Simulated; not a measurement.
# ZrPbO3: a vibration from a frozen displacement

All numbers below come from DFT PBEsol, scalar-relativistic, plane waves, PAW. Settings: plane waves to 420 eV, k-mesh 6×6×6 (Γ-centred), Gaussian smearing 0.05 eV. Spin–orbit coupling is left out, which matters for the heavy elements here. No spin polarisation. Energies are free energies at this smearing, counted from the undisturbed cell; pressure is positive in compression.

Reference structure (relaxed at this level; it needn't be the usual structure):

```
Zr Pb O
1.0
     4.11598    0.00000    0.00000
     0.00000    2.93047    2.99744
     0.00000   -2.93047    2.99744
Zr Pb O
1 1 3
Direct
  0.50000 0.49226 0.49226
  0.00000 0.04978 0.04978
  0.50000 0.43817 0.97068
  0.50000 0.97068 0.43817
  0.00000 0.44211 0.44211
```

Every Zr atom is moved by x along the Cartesian unit vector (0.000, 0.000, 1.000); the cell and all other atoms stay fixed. The cell's volume is 72.31 Å³; the moved atoms weigh 91.224 u together and the others 255.197 u.

| x (Å) | ΔE (meV/cell) | total force on the moved atoms along the move (eV/Å) | pressure (GPa) |
| --- | --- | --- | --- |
| -0.1000 | 52.71 | 0.9997 | 0.5994 |
| -0.0750 | 30.46 | 0.7780 | 0.3412 |
| -0.0500 | 13.95 | 0.5403 | 0.1552 |
| -0.0250 | 3.62 | 0.2828 | 0.0416 |
| 0.0000 | 0.00 | 0.0026 | 0.0007 |
| 0.0250 | 3.70 | -0.3027 | 0.0326 |
| 0.0500 | 15.36 | -0.6351 | 0.1373 |
| 0.0750 | 35.69 | -0.9957 | 0.3146 |
| 0.0875 | 49.33 | -1.1869 | 0.4304 |
| 0.1000 | 65.40 | -1.3855 | 0.5642 |

What frequency belongs to this motion?

The force constant is k = −dF/dx = 11.710 eV/Å², from the parabola through x = -0.0250, 0 and 0.0250. In every cell the moved atoms swing against the rest, so the mass is μ = m₁m₂/(m₁ + m₂) = 67.202 u, and ν̃ = 521.5 cm⁻¹ × √(|k|/μ) = 218 cm⁻¹. The pattern needn't be a normal mode: ν̃² is then a weighted mean of the squared nonzero frequencies at the zone centre of this cell, taken without macroscopic field, so it lies between the lowest and the highest of them.

How far does the harmonic law reach?

At x = -0.100 Å, kx²/2 = 58.55 meV against the computed 52.71 meV (-10.0 %): the well softens in this direction at large amplitude.

Cost: 10 runs of about 1.5 core-minutes in all, on Arm Neoverse V2 (shared hosts).

The Zr displacement meets a restoring force in both directions, but the well is lopsided: moving Zr along positive x costs more energy than the same move along negative x. The structure explains this. Zr already sits off-centre in its oxygen cage, so a positive move compresses the shorter Zr–O bonds, where Pauli repulsion rises steeply, while a negative move takes it back towards the centre. The deviations from the parabola at the two ends are similar in size and opposite in sign, so the softening is mainly a cubic effect and no sign of a second minimum.

Pressure rises for either sign of x, which implies that the force constant would fall if the cell expanded, as expected when short-range repulsion supplies much of the stiffness.

The positive curvature supports stability against this one rigid Zr shift only; the antipolar Pb displacements and octahedral tilts well known in lead zirconate need a larger cell and remain untested.
